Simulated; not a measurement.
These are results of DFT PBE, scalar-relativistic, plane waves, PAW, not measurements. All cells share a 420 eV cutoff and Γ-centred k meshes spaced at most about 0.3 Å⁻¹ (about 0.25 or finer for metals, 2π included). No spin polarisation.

All energies are static (0 K, no zero-point motion).

Two relaxed structures of B6O:

1.

```cif
data_structure
_symmetry_space_group_name_H-M 'P-31m'
_symmetry_Int_Tables_number 162
_cell_length_a 3.0158
_cell_length_b 3.0158
_cell_length_c 7.7932
_cell_angle_alpha 90.000
_cell_angle_beta 90.000
_cell_angle_gamma 120.000
_cell_volume 61.38
loop_
_atom_site_label
_atom_site_type_symbol
_atom_site_symmetry_multiplicity
_atom_site_Wyckoff_symbol
_atom_site_fract_x
_atom_site_fract_y
_atom_site_fract_z
_atom_site_occupancy
B1 B 6 k 0.66117 0.66117 0.22826 1
O1 O 1 a 0.00000 0.00000 0.00000 1
```

2.

```cif
data_structure
_symmetry_space_group_name_H-M 'Pmmm'
_symmetry_Int_Tables_number 47
_cell_length_a 2.5121
_cell_length_b 3.9527
_cell_length_c 6.8870
_cell_angle_alpha 90.000
_cell_angle_beta 90.000
_cell_angle_gamma 90.000
_cell_volume 68.38
loop_
_atom_site_label
_atom_site_type_symbol
_atom_site_symmetry_multiplicity
_atom_site_Wyckoff_symbol
_atom_site_fract_x
_atom_site_fract_y
_atom_site_fract_z
_atom_site_occupancy
B1 B 4 v 0.50000 0.73254 0.62053 1
B2 B 2 s 0.50000 0.00000 0.80717 1
O1 O 1 b 0.50000 0.00000 0.00000 1
```

Question: Which is lower in energy, and by how much?

Answer: Cell 2 is lower, by 0.36 eV/atom. Cell 1 has space group P-31m (No. 162), 8.8 Å³/atom and no gap on its mesh; cell 2 has space group Pmmm (No. 47), 9.8 Å³/atom and no gap. Counting B atoms around O (those within 1.25 times the shortest such distance or 1.15 times the sum of covalent radii; the shortest distance is added where it is long for a bond), cell 1 has O 6 from 2.1 Å and cell 2 has O 2. Cell 1 holds B–B nets (shortest 1.73 Å); cell 2 holds B–B chains (shortest 1.66 Å). Even the lower one lies +0.33 eV/atom against the reference forms of the elements (uncorrected), so neither is stable at this level. In cell 1, around B lie 6 B at 1.73–1.77 Å and 1 O at 2.05 Å; O has 6 B at 2.05 Å. In cell 2, B on a site of symmetry m is surrounded by 2 B at 1.66 Å, 1 B at 1.84 Å and 1 B at 2.11 Å; around B on a site of symmetry mm2 lie 1 O at 1.33 Å and 2 B at 1.66 Å; O has 2 B at 1.33 Å. Both come from invented guesses. The lowest form computed isn't among them: it has space group R-3m (No. 166), 7.4 Å³/atom, is reached from a Materials Project cell and lies 1.03 eV/atom below the best shown.

No dispersion correction is applied, so the spacing and binding between layers, chains or molecules are poorly described (P-31m, Pmmm), and this can change margins and order among such cells. Cells relaxed within their symmetry can be saddle points. Some types were kept out of the candidates beforehand, so the set may lack a known form.
